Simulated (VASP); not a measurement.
Write the native input for VASP 6.6.1 that does the following.

```
Task                   : single point
Functional             : PBE
Potentials or basis    : VASP PAW PBE potentials, release 64 (Hg, Se)
Cutoff                 : 520 eV
k mesh                 : 8 × 8 × 8
Occupations            : fermi-dirac, width 0.05 eV
Spin                   : no spin polarisation
Further INCAR settings : ALGO = Normal; EDIFF = 1e-07; NBANDS = 16
```

The structure of HgSe lies in POSCAR:

```
HgSe
1.0
    0.0000000000      2.9046120000      2.9046120000
    2.9046120000      0.0000000000      2.9046120000
    2.9046120000      2.9046120000      0.0000000000
Hg Se
1 1
Direct
    0.0000000000      0.0000000000      0.0000000000
    0.5000000000      0.5000000000      0.5000000000
```

Measurements of this composition are mostly on another form, of space group No. 216.

The input as run:

INCAR

```
SYSTEM = HgSe
PREC = Accurate ; ENCUT = 520
EDIFF = 1E-7 ; ISMEAR = -1
SIGMA = 0.05 ; LREAL = .False.
LASPH = .True. ; NELM = 80
ALGO = Normal ; ISIF = 2
LWAVE = .False. ; LCHARG = .False.
GGA = PE ; NBANDS = 16
```

KPOINTS

```
Automatic mesh
0
Gamma
  8 8 8
  0 0 0
```

Potentials or basis: VASP PAW PBE potentials, release 64 (Hg, Se).

Run with:

```sh
$ cat potpaw_PBE.64/Hg/POTCAR potpaw_PBE.64/Se/POTCAR > POTCAR
$ mpirun -np 1 vasp_std > vasp.out
```

Results of the run:

- Pressure: -0.1 GPa
- Band gap on the k mesh: none (metal or under the smearing width)

It took 12 s on 1 thread of Intel(R) Xeon(R) Platinum 8488C (Sapphire Rapids), with other jobs on the host, peak memory 0.19 GiB.
